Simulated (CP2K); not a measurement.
**HfPbO3 under changes of volume**

One of the cells (14.351 Å³/atom); the others are scaled copies at fixed shape and fractional positions:

```
Pb Hf O
1.0
     4.15548    0.00000    0.00000
     0.00000    4.15548    0.00000
     0.00000    0.00000    4.15548
Pb Hf O
1 1 3
Direct
  0.00000 0.00000 0.00000
  0.50000 0.50000 0.50000
  0.50000 0.50000 0.00000
  0.50000 0.00000 0.50000
  0.00000 0.50000 0.50000
```

The cell comes from a database or a generator and needn't be the stable form of this composition.

```yaml
Program: CP2K 2026.2
Functional: LDA
Potentials_or_basis: GTH_POTENTIALS Pb GTH-PADE-q4, Hf GTH-PADE-q12, O GTH-PADE-q6; TZVP-MOLOPT-PBE-GTH basis
Density_cutoff: 8163 eV
k_mesh: 7 × 7 × 7
Occupations: fermi-dirac, width 0.05 eV
Spin: no spin polarisation
```

```csv
volume (Å³/atom),energy over the lowest point (meV/atom),pressure (GPa),gap on the mesh (eV)
13.490,0.00,-16.8,2.69
13.777,32.31,-19.1,2.62
14.064,68.34,-21.1,2.54
14.351,107.76,-22.9,2.47
14.638,?,?,?
14.925,195.18,-25.8,2.34
15.212,242.54,-27.0,2.28
```

Problem. What does the run at 14.638 Å³/atom give?

Solution. Energy over the lowest point 150.15 meV/atom; pressure -24.4 GPa; gap on the mesh 2.41 eV.

Worked out: A Birch-Murnaghan fit of order 3 (a polynomial in V^(-2/3)) to the other rows has no minimum within the range. It gives 150.15 meV/atom at 14.638 Å³/atom, against the run's 150.15, and -dE/dV = -24.4 GPa, against -24.4. A straight line through the other rows of the gap, of slope -3.43 eV per unit of ln V, gives 2.41 eV, against the run's 2.41.

Energies are extrapolated to zero smearing.

Caveats: spin-orbit coupling is left out, which as a rule narrows the gap of such compounds by several tenths of an eV; an odd mesh through Γ misses points on the zone boundary, where band edges often lie; the basis of atomic orbitals isn't converged, which shifts pressures, moduli and gaps.

Time and hardware: 7 timed runs behind this (LDA single point; inputs of 5 atoms) needed 15 to 25 s of wall time each (median 16 s), on 3 MPI ranks of Arm Neoverse V2. Launch command: `OMP_NUM_THREADS=1 mpirun -n 3 cp2k.psmp -i hfpbo3_eos.inp -o hfpbo3_eos.out`. The hosts were shared with other jobs.
